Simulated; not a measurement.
**NbB2 (P6/mmm): equation of state**

An exercise on one series of results from a longer session: the logs are not shown, and one member is left open.

Computed with an electronic-structure code (DFT r²SCAN, scalar-relativistic, plane waves, PAW, unless a step's input says otherwise).

2 further runs of the same task are left out: 1 for a known fault of the program, 1 that didn't finish.

## The starting structure

It takes space group P6/mmm (No. 191, hexagonal). The conventional cell has a = 3.101 Å, b = 3.101 Å, c = 3.325 Å, α = 90.00°, β = 90.00°, γ = 120.00°. Nb (site symmetry 6/mmm) has 12 B at 2.44 Å as nearest neighbours. Around B (site symmetry -6m2) lie 3 B at 1.79 Å and 6 Nb at 2.44 Å.

Coordinates:

```cif
data_structure
_symmetry_space_group_name_H-M 'P6/mmm'
_symmetry_Int_Tables_number 191
_cell_length_a 3.1012
_cell_length_b 3.1012
_cell_length_c 3.3251
_cell_angle_alpha 90.000
_cell_angle_beta 90.000
_cell_angle_gamma 120.000
_cell_volume 27.69
loop_
_atom_site_label
_atom_site_type_symbol
_atom_site_symmetry_multiplicity
_atom_site_Wyckoff_symbol
_atom_site_fract_x
_atom_site_fract_y
_atom_site_fract_z
_atom_site_occupancy
Nb1 Nb 1 a 0.00000 0.00000 0.00000 1
B1 B 2 d 0.33333 0.66667 0.50000 1
```

An earlier run at r²SCAN left this cell at 9.232 Å³/atom and -0.01 GPa (12×12×10 mesh).

Volume factors to run: 0.980, 1.020, 0.960, 1.040, 1.070.

Set-up of the first run:

The input, input.yaml:

```yaml
crystal:
  lattice:
    - [3.0804157251, 0.0, 0.0]
    - [-1.5402078625, 2.6677182721, 0.0]
    - [0.0, 0.0, 3.3027497795]
  atoms:
    - { symbol: Nb, position: [0.0, 0.0, 0.0] }
    - { symbol: B, position: [0.3333333333, 0.6666666667, 0.5] }
    - { symbol: B, position: [0.6666666667, 0.3333333333, 0.5] }
basis:
  ecutwfc: 500
  ecutrho_ratio: 4
kpoints:
  mp_grid: { grid: [12, 12, 10] }
hamiltonian:
  xc: r2scan
scf:
  occupations: { method: gaussian, width: 0.05 }
output:
  forces: true
  stress: true
  eigenvalues: true
relax:
  f_tol: 0.01
  max_steps: 40
  cell: { stress_tol: 0.1, fix: [volume] }
```

Started as:

```bash
$ dft run input.yaml --threads 4 --pin off --max-ram 7168MiB --backend cpu --events-out ev --progress --plain --runs-dir out
```

Among the steps run: Scaling the volume by 0.980; At 1.020 of the relaxed volume; Volume × 0.960; Scaling the volume by 1.040; Volume × 1.070.

One table of the session follows, with a row left open; its other results are not shown here.

It belongs to the step «The fit». 

```
volume (Å³/atom)  energy (meV/atom)  pressure (GPa)
           8.862              14.51           13.06
           9.047               3.50            6.20
           9.232               0.00           -0.01
           9.416               3.29           -5.60
           9.601                  ?               ?
           9.878              37.04          -17.34
```

**Question.** Estimate the row for volume (Å³/atom) = 9.601.

Worked estimate for «energy (meV/atom)». A straight line through the neighbours (9.416, 3.29) and (9.878, 37.04) gives 3.29 + (37.04 − 3.29) × (9.601 − 9.416) / (9.878 − 9.416) = 16.80; a parabola fitted to 3 rows on both sides gives 12.43.

As computed: energy (meV/atom): 12.71; pressure (GPa): -10.66. In «energy (meV/atom)» the line misses by +4.09 and the parabola by -0.28.

Wall times with 3 atoms in the input, where recorded: r2SCAN fixed-volume relaxation (5 runs), 4.2 to 8.1 s each; r2SCAN single point, 9.2 s. They ran on 4 threads of Arm Neoverse V2. The times give a sense of scale, and aren't a controlled comparison. The hosts were shared, and the program was a development build.
